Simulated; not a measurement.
GdBi:

```
Bi Gd
1.0
     0.00000    3.19415    3.19415
     3.19415    0.00000    3.19415
     3.19415    3.19415    0.00000
Bi Gd
1 1
Direct
  0.50000 0.50000 0.50000
  0.00000 0.00000 0.00000
```

The cell is a database's computed one.

Alike in all runs: program unnamed; functional PBE; potentials or basis built-in PAW; cutoff 420 eV (not typed: the program's choice for these potentials); k mesh 7 × 7 × 7; occupations fermi-dirac, width 0.05 eV.

The same cell was started in several ways:

| start | free energy over the lowest (meV/atom) | net moment (μB) | site or absolute moments (μB) | gap |
| --- | --- | --- | --- | --- |
| no spin polarisation | 3770.1 | - | - | none (metal or under the smearing width) |
| collinear spin, random start of up to 0.21 μB | 0.0 | 6.99 | Bi -0.05; Gd +6.95 | none (metal or under the smearing width) |
| collinear spin, ferromagnetic start of up to 7 μB | 0.0 | 6.99 | Bi -0.05; Gd +6.95 | none (metal or under the smearing width) |

Allowing spin polarisation gains 3770 meV/atom. A still lower state may exist.

Caveats: spin-orbit coupling is left out, which moves the levels of the heavy elements; without U or exact exchange the f levels are misplaced, which can close gaps and shift moments and volumes.

Timing: 3 timed runs behind this (PBE single point; inputs of 2 atoms) took 2.3 to 4.7 s of wall time each, on 2 threads of Intel Xeon 6975P-C (Granite Rapids). Launch command: `dft run input.yaml --threads 2 --pin off --max-ram 5632MiB --backend cpu --events-out ev --progress --plain --runs-dir out`. The hosts were shared with other jobs. The program was a development build.
